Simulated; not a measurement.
Trial inputs on CrSe₂

All trials start from this input:

```yaml
crystal:
  lattice:
    - [3.5280658036, 0.0, 0.0]
    - [-1.7640329018, 3.0553946121, 0.0]
    - [0.0, 0.0, 5.7730268628]
  atoms:
    - { symbol: Cr, position: [0.0, 0.0, 0.0], spin: 3.0 }
    - { symbol: Se, position: [0.66666667, 0.33333333, 0.75285101] }
    - { symbol: Se, position: [0.33333333, 0.66666667, 0.24714899] }
basis:
  ecutwfc: 420
kpoints:
  mp_grid: { grid: [6, 6, 4] }
hamiltonian:
  xc: pbe
scf:
  occupations: { method: gaussian, width: 0.1 }
  lower_state_search: "off"
output:
  forces: true
  stress: true
  eigenvalues: true
  populations: true
magnetization:
  spin_polarized: true
```

Command:

```bash
dft run input.yaml --threads 1 --pin off --max-ram 1331MiB --backend cpu --events-out ev --progress --plain --runs-dir out
```

The run converges in 16 SCF iterations on 24 irreducible k-points: pressure 0.31 GPa, largest force 0.081 eV/Å, no gap, cell moment 2.21 μB.

These settings were drawn at random to show what each does; none of the numbers is a converged property of the crystal. Each trial's input is given as a difference from the reference's; energies are extrapolated to zero smearing where there is one, and pressure is positive in compression.

Problem. Trial 1:

```diff
 crystal:
   atoms:
-    - { symbol: Cr, position: [0.0, 0.0, 0.0], spin: 3.0 }
-    - { symbol: Se, position: [0.66666667, 0.33333333, 0.75285101] }
-    - { symbol: Se, position: [0.33333333, 0.66666667, 0.24714899] }
+    - { symbol: Cr, position: [0.0, 0.0, 0.0], spin: 2.66 }
+    - { symbol: Se, position: [0.6666666667, 0.3333333333, 0.75285101], spin: -0.19 }
+    - { symbol: Se, position: [0.3333333333, 0.6666666667, 0.24714899], spin: -0.19 }
 kpoints:
-  mp_grid: { grid: [6, 6, 4] }
+  mp_grid: { grid: [3, 3, 1] }
 hamiltonian:
-  xc: pbe
+  xc: pbesol
```

What does the program give?

Solution. The run converges in 13 SCF iterations on 3 irreducible k-points: pressure -4.17 GPa, largest force 0.179 eV/Å, no gap, cell moment 2.67 μB.

Problem. Trial 2 (one atom moved):

```diff
 crystal:
   atoms:
-    - { symbol: Cr, position: [0.0, 0.0, 0.0], spin: 3.0 }
-    - { symbol: Se, position: [0.66666667, 0.33333333, 0.75285101] }
-    - { symbol: Se, position: [0.33333333, 0.66666667, 0.24714899] }
+    - { symbol: Cr, position: [0.0, 0.0, 0.0], spin: 2.66 }
+    - { symbol: Se, position: [0.6666666667, 0.3333333333, 0.75285101], spin: -0.19 }
+    - { symbol: Se, position: [0.4151558249, 0.8303116499, 0.24714899], spin: -0.19 }
-basis:
-  ecutwfc: 420
+basis: {}
 kpoints:
-  mp_grid: { grid: [6, 6, 4] }
+  mp_grid: { kspacing: 0.82 }
+  band_path: { path: [[0, 0, 0], [0.5, 0, 0], [0.5, 0.5, 0.5]], npoints: 4 }
```

How does this run end?

Solution. The run converges in 16 SCF iterations on 8 irreducible k-points: energy 154 meV per atom above the reference, pressure 4.13 GPa, largest force 1.397 eV/Å, no gap, cell moment 2.18 μB.

Problem. Trial 3:

```diff
 crystal:
   atoms:
-    - { symbol: Cr, position: [0.0, 0.0, 0.0], spin: 3.0 }
-    - { symbol: Se, position: [0.66666667, 0.33333333, 0.75285101] }
-    - { symbol: Se, position: [0.33333333, 0.66666667, 0.24714899] }
+    - { symbol: Cr, position: [0.0, 0.0, 0.0], spin: 2.66 }
+    - { symbol: Se, position: [0.6666666667, 0.3333333333, 0.75285101], spin: -0.19 }
+    - { symbol: Se, position: [0.3333333333, 0.6666666667, 0.24714899], spin: -0.19 }
 hamiltonian:
+  dispersion: d3bj
```

What happens?

Solution. The run converges in 15 SCF iterations on 24 irreducible k-points: pressure -2.95 GPa, largest force 0.110 eV/Å, no gap, cell moment 2.21 μB.

Wall-clock times with 3 atoms in the input: PBEsol single point, 4 s; PBE single point (2 runs), 12 to 18 s each; PBE+D3(BJ) single point, 16 s. They ran on one thread (processor not recorded). Each time covers all that its run computed. The program was a development build.
